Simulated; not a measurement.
The system is P2W.

```xyz
6
Lattice="4.2500 -1.5840 0.0000 4.2500 1.5840 0.0000 -3.6613 0.0000 6.5066" Properties=species:S:1:pos:R:3 pbc="T T T"
W    -1.2420    0.0000    4.5969
W     6.0807    0.0000    1.9097
P     1.2017    0.0000    3.9248
P     3.6370    0.0000    2.5818
P     3.7539    0.0000    6.3498
P     1.0848    0.0000    0.1568
```

Base run:

| Quantity | Value |
| --- | --- |
| Program | unnamed code |
| Functional | r2SCAN |
| Potentials or basis | built-in PAW |
| Cutoff | 500 eV (not typed: the program's choice for these potentials) |
| k mesh | 9 × 9 × 4 |
| Occupations | fermi-dirac, width 0.05 eV |
| Spin | no spin polarisation |

Its results: band gap on the k mesh none (metal or under the smearing width); pressure 1.0 GPa; largest force 0.272 eV/Å.

Task: The run is repeated on the same cell with these changes: functional from r2SCAN to PBEsol; cutoff from 500 eV (not typed: the program's choice for these potentials) to 420 eV (not typed: the program's choice for these potentials); k mesh from 9 × 9 × 4 to 8 × 8 × 4. What comes out?

Result: Band gap on the k mesh none (metal or under the smearing width); pressure -2.4 GPa; largest force 0.160 eV/Å.

Several settings changed at once, so the effect can't be laid on one alone.

Caveats: the PAW data sets come from PBE, with cores solved anew for the run's functional, which leaves a small shift of forces and pressure; spin-orbit coupling is left out, which moves the levels of the heavy elements (some runs); the density of states is complete only up to the lowest level of the last band computed (some runs).

Run times: of two timed runs behind this (inputs of 6 atoms), the shorter needed 15 s of wall time and the longer 21 s, on 2 threads of Arm Neoverse V2. For example: r2SCAN band structure, 21 s. Launch command: `dft run input.yaml --threads 2 --pin off --max-ram 5632MiB --backend cpu --events-out ev --progress --plain --runs-dir out`. The hosts were shared with other jobs. The program was a development build.
